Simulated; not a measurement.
Al₃V: a run of the program with trial settings.

```yaml
crystal:
  lattice:
    - [-1.8707112942, 1.8707112942, 4.1189881939]
    - [1.8707112942, -1.8707112942, 4.1189881939]
    - [1.8707112942, 1.8707112942, -4.1189881939]
  atoms:
    - { symbol: Al, position: [0.5, 0.5, 0.0] }
    - { symbol: Al, position: [0.75, 0.25, 0.5] }
    - { symbol: Al, position: [0.25, 0.75, 0.5] }
    - { symbol: V, position: [0.0, 0.0, 0.0], spin: 3.0 }
basis:
  ecutwfc: 310
kpoints:
  mp_grid: { grid: [6, 6, 6] }
hamiltonian:
  xc: pbe
scf:
  occupations: { method: gaussian, width: 0.1 }
  lower_state_search: "off"
output:
  forces: true
  stress: true
  eigenvalues: true
  populations: true
magnetization:
  spin_polarized: true
accuracy: high
```

Command:

```bash
dft run input.yaml --threads 1 --pin off --max-ram 1331MiB --backend cpu --events-out ev --progress --plain --runs-dir out
```

Output, shortened (HF is the Harris–Foulkes energy, dr2 the density residual in eV):

```text
Warning: basis.ecutwfc = 310 eV is below the records' recommended 420 eV, and the density's cutoff is lower with it unless basis.ecutrho_ratio is high enough to keep the records' density cutoff: compare with a run at a higher cutoff
Pseudopotential: Al, paw, valence charge 3, recommended cutoff 420 eV (normal)
Pseudopotential: V, paw, valence charge 13, recommended cutoff 420 eV (normal)
Crystal: 4 atoms, lattice volume = 57.659 Å³
Basis set: ecut = 310 eV, 695 PW (Γ), exchange–correlation on 72×72×72 points (8 copies of the dense FFT grid, shifted against one another)
Bands: 17, of which v1, the nominal top of the filled ones, is band 11 counted from 1 (10 counted from 0)
Symmetry: 16 space group operations
Space group: I4/mmm (ITA 139), of the structure as read, at distance tolerance 3.9e-5 Å
k-points: 30 of 216
Initial density: superposition of atomic densities
Starting moments: Σ|m| = 3 μB on 1 of 4 sites
SCF iter   1: HF=-4525.387731 eV  Δρ=5.08e-2 (↑3.89e-2 ↓5.08e-2) dr2=1.16e0  dr2_m=9.49e-1  M=1.460 μB ∫|m|=2.130 μB
spin=Collinear: Kerker preconditioning applied to the charge; magnetization (m = ρ↑ − ρ↓) channel mixes plain (no charge-response kernel on spin).
SCF iter   2: HF=-4525.300925 eV  Δρ=4.91e-2 (↑4.91e-2 ↓4.62e-2) dr2=4.57e-1  dr2_m=1.13e0  M=1.330 μB ∫|m|=2.025 μB
SCF iter   3: HF=-4525.400722 eV  Δρ=4.48e-2 (↑4.48e-2 ↓4.00e-2) dr2=2.89e-1  dr2_m=8.98e-1  M=1.066 μB ∫|m|=1.775 μB
SCF iter   4: HF=-4525.738023 eV  Δρ=3.09e-2 (↑1.59e-2 ↓3.09e-2) dr2=2.98e-1  dr2_m=2.72e-1  M=0.304 μB ∫|m|=0.925 μB
   ...
SCF iter  13: F=-4525.871607 eV  HF=-4525.871607 eV  Δρ=1.92e-6 (↑1.92e-6 ↓1.36e-6) dr2=7.17e-9  dr2_m=2.24e-10  M=0.000 μB ∫|m|=0.000 μB
SCF iter  14: F=-4525.871607 eV  HF=-4525.871607 eV  Δρ=2.79e-7 (↑2.63e-7 ↓2.79e-7) dr2=2.32e-11  dr2_m=3.51e-11  M=0.000 μB ∫|m|=0.000 μB
SCF iter  15: F=-4525.871607 eV  HF=-4525.871607 eV  Δρ=6.30e-8 (↑3.84e-8 ↓6.30e-8) dr2=1.47e-12  dr2_m=1.13e-12  M=0.000 μB ∫|m|=0.000 μB
WARN: the starting moments were not kept: the SCF closed with an absolute magnetisation of 1.5e-6 μB, where they sum to 3 μB in size (1 site). That is at most 0.1 of that sum. Measured as dr2_m measures the in/out step, that magnetisation stands 9.3e-13 eV from none, at or under the dr2_threshold of 4.0e-11 eV: it is no larger than a step whose dr2_m would equal this threshold. The system may hold no moment …
SCF 1 converged in 15 iterations: F = -4525.871607 eV  dr2 = 1.47e-12
  Residual-converged pass: ⟨swp⟩=1.8  max |occ|·‖R‖ = 9.3e-8 eV (tolerance 1.3e-7 eV) dr2=1.50e-12  dr2_m=1.14e-12  dr2_onsite=8.73e-13  max |Δocc| = 4.8e-12
SCF converged after 15 iterations
Magnetization: 0.0000 μB (11.0000 up, 11.0000 down)
Absolute magnetization: 0.0000 μB (∫|ρ↑−ρ↓|, with the PAW one-centre terms)
Per-site moments (μB) at R_I (Å): [(-1.2941e-7, 1.0913), (3.7536e-8, 1.0913), (3.7536e-8, 1.0913), (4.2483e-7, 1.0913)]
Free energy (F): -4525.871607 eV
E sigma→0 (E₀):  -4525.869671 eV
Entropy (-TS):   -0.003871 eV (-0.968 meV/atom)
Fermi energy:    10.794615 eV
--- Forces (eV/Å), atoms counted from 1 ---
  atom   1  Al    -0.00000000     0.00000000    -0.00000000
  atom   2  Al     0.00000000     0.00000000     0.00000000
  atom   3  Al    -0.00000000     0.00000000     0.00000000
  atom   4  V     -0.00000000     0.00000000    -0.00000000
--- Stress (GPa, compression-positive) ---
        3.170740       0.000000       0.000000
        0.000000       3.170740      -0.000000
        0.000000      -0.000000       3.137349
  P = ⅓ Tr σ = 3.1596 GPa (31.596 kbar)
```

It ran for 9.8 s on 1 thread of Arm Neoverse N1, with other jobs on the host, peak memory 0.33 GiB.

Settings here are deliberately varied, not converged. The starting moments weren't kept.